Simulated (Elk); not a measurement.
**RbAu under changes of volume**

One of the cells (34.410 Å³/atom); the others are scaled copies at fixed shape and fractional positions:

```
Au Rb
1.0
     4.09800    0.00000    0.00000
     0.00000    4.09800    0.00000
     0.00000    0.00000    4.09800
Au Rb
1 1
Direct
  0.00000 0.00000 0.00000
  0.50000 0.50000 0.50000
```

* Program: Elk 11.2.3 (patched build)
* Functional: PBEsol
* Potentials or basis: APW+lo converged
* rgkmax: 10
* k mesh: 7 × 7 × 7
* Occupations: fermi-dirac, width 0.05 eV
* Spin: no spin polarisation

```tsv
volume (Å³/atom)	energy over the lowest point (meV/atom)	gap on the mesh (eV)
32.345	0.00	1.01
33.034	0.34	1.03
33.722	2.05	1.04
34.410	4.92	1.05
35.098	8.84	1.07
35.786	?	?
36.475	19.35	1.10
```

Question: What does the run at 35.786 Å³/atom give?

Answer: Energy over the lowest point 13.69 meV/atom; gap on the mesh 1.08 eV.

Worked out: A Birch-Murnaghan fit of order 3 (a polynomial in V^(-2/3)) to the other rows has its minimum at 32.52 Å³/atom with B0 = V·E''(V) = 16.2 GPa and B' = 4.9. It gives 13.69 meV/atom at 35.786 Å³/atom, against the run's 13.69. A straight line through the other rows of the gap, of slope 0.727 eV per unit of ln V, gives 1.08 eV, against the run's 1.08.

Energies are extrapolated to zero smearing.

Caveats: spin-orbit coupling is left out, which moves the levels of the heavy elements; an odd mesh through Γ misses points on the zone boundary, where band edges often lie.

Cost: 7 timed runs behind this (PBEsol equation of state; inputs of 2 atoms) took 26 to 64 s of wall time each (median 29 s), on 2 to 4 threads of Arm Neoverse N1 or Intel Xeon Platinum 8375C (Ice Lake). Launch command of the longest: `OMP_NUM_THREADS=2 elk`. The hosts were shared with other jobs, which can slow a run.
